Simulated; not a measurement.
Geometry optimisation: input, command and trajectory.

```yaml
crystal:
  lattice:
    - [0.0, 2.335, 2.335]
    - [2.335, 0.0, 2.335]
    - [2.335, 2.335, 0.0]
  atoms:
    - { symbol: Be, position: [0.25, 0.25, 0.25] }
    - { symbol: Be, position: [0.75, 0.75, 0.75] }
    - { symbol: B, position: [0.0, 0.0, 0.0] }
basis:
  ecutwfc: 420
kpoints:
  mp_grid: { grid: [6, 6, 6] }
hamiltonian:
  xc: pbe
scf:
  occupations: { method: gaussian, width: 0.1 }
  lower_state_search: "off"
output:
  forces: true
  stress: true
  eigenvalues: true
relax:
  adjacent_minimum: "off"
  f_tol: 0.04
  max_steps: 70
  cell: { stress_tol: 0.4 }
```

```bash
dft run input.yaml --threads 1 --pin off --max-ram 2560MiB --backend cpu --events-out ev --progress --plain --runs-dir out
```

Computed with an electronic-structure code, DFT PBE, scalar-relativistic, plane waves, PAW.

Of 4 frames 4 are shown, positions in Å and forces in eV/Å; the SCF threshold varies from step to step. Steps run on the plane waves of an earlier cell, with a Pulay correction in the pressure. The basis is chosen afresh for the last frame, the zero of the energies, and at times for earlier ones too; energy and pressure step there, also at an unchanged geometry.

```xyz
3
Lattice="0.0000 2.3350 2.3350 2.3350 0.0000 2.3350 2.3350 2.3350 0.0000" Properties=species:S:1:pos:R:3:forces:R:3 pbc="T T T" step=1 free_energy_over_end_meV_per_atom=15.13 pressure_GPa=-8.52
Be    1.1675    1.1675    1.1675    0.0000    0.0000    0.0000
Be    3.5025    3.5025    3.5025    0.0000    0.0000    0.0000
B     0.0000    0.0000    0.0000    0.0000    0.0000    0.0000
3
Lattice="0.0000 2.3060 2.3060 2.3060 0.0000 2.3060 2.3060 2.3060 0.0000" Properties=species:S:1:pos:R:3:forces:R:3 pbc="T T T" step=2 free_energy_over_end_meV_per_atom=2.71 pressure_GPa=-3.90
Be    1.1530    1.1530    1.1530    0.0000    0.0000    0.0000
Be    3.4591    3.4591    3.4591    0.0000    0.0000    0.0000
B     0.0000    0.0000    0.0000    0.0000    0.0000    0.0000
3
Lattice="0.0000 2.2827 2.2827 2.2827 0.0000 2.2827 2.2827 2.2827 0.0000" Properties=species:S:1:pos:R:3:forces:R:3 pbc="T T T" step=3 free_energy_over_end_meV_per_atom=-0.26 pressure_GPa=0.33
Be    1.1413    1.1413    1.1413    0.0000    0.0000    0.0000
Be    3.4240    3.4240    3.4240    0.0000    0.0000    0.0000
B     0.0000    0.0000    0.0000    0.0000    0.0000    0.0000
3
Lattice="0.0000 2.2827 2.2827 2.2827 0.0000 2.2827 2.2827 2.2827 0.0000" Properties=species:S:1:pos:R:3:forces:R:3 pbc="T T T" step=4 free_energy_over_end_meV_per_atom=0.00 pressure_GPa=0.29
Be    1.1413    1.1413    1.1413    0.0000    0.0000    0.0000
Be    3.4240    3.4240    3.4240    0.0000    0.0000    0.0000
B     0.0000    0.0000    0.0000    0.0000    0.0000    0.0000
```

It took 2 s on 1 thread of Arm Neoverse V1, with other jobs on the host, peak memory 0.26 GiB.

The k mesh is coarse.